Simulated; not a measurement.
Crystal: BaO2.

```xyz
3
Lattice="-1.9008 1.9008 3.3893 1.9008 -1.9008 3.3893 1.9008 1.9008 -3.3893" Properties=species:S:1:pos:R:3 pbc="T T T"
Ba    0.0000    0.0000    0.0000
O     0.0000    0.0000    4.1302
O     0.0000    0.0000    2.6484
```

Base run:

| Property | Result |
| --- | --- |
| Program | unnamed code |
| Functional | LDA |
| Potentials or basis | built-in PAW |
| Cutoff | 420 eV (not typed: the program's choice for these potentials) |
| k mesh | 10 × 10 × 10 |
| Occupations | fermi-dirac, width 0.05 eV |
| Spin | no spin polarisation |

Its results: band gap on the k mesh 2.05 eV, direct; pressure -5.2 GPa; largest force 0.576 eV/Å.

Question: The run is repeated on the same cell with these changes: functional from LDA to PBEsol. What comes out?

Answer: Band gap on the k mesh 2.10 eV, direct; pressure -1.8 GPa; largest force 0.265 eV/Å.

PBEsol binds less tightly than LDA, so the same cell stands under more pressure.

Caveats: spin-orbit coupling is left out, which moves the levels of the heavy elements; the PAW data sets come from PBE, with cores solved anew for the run's functional, which leaves a small shift of forces and pressure.

Wall-clock times with 3 atoms in the input: LDA band structure, 6.3 s; PBEsol band structure, 6.5 s. They ran on one thread of Intel Xeon at 2.3 GHz. The times give a sense of scale, and aren't a controlled comparison. The hosts were shared, and the program was a development build.
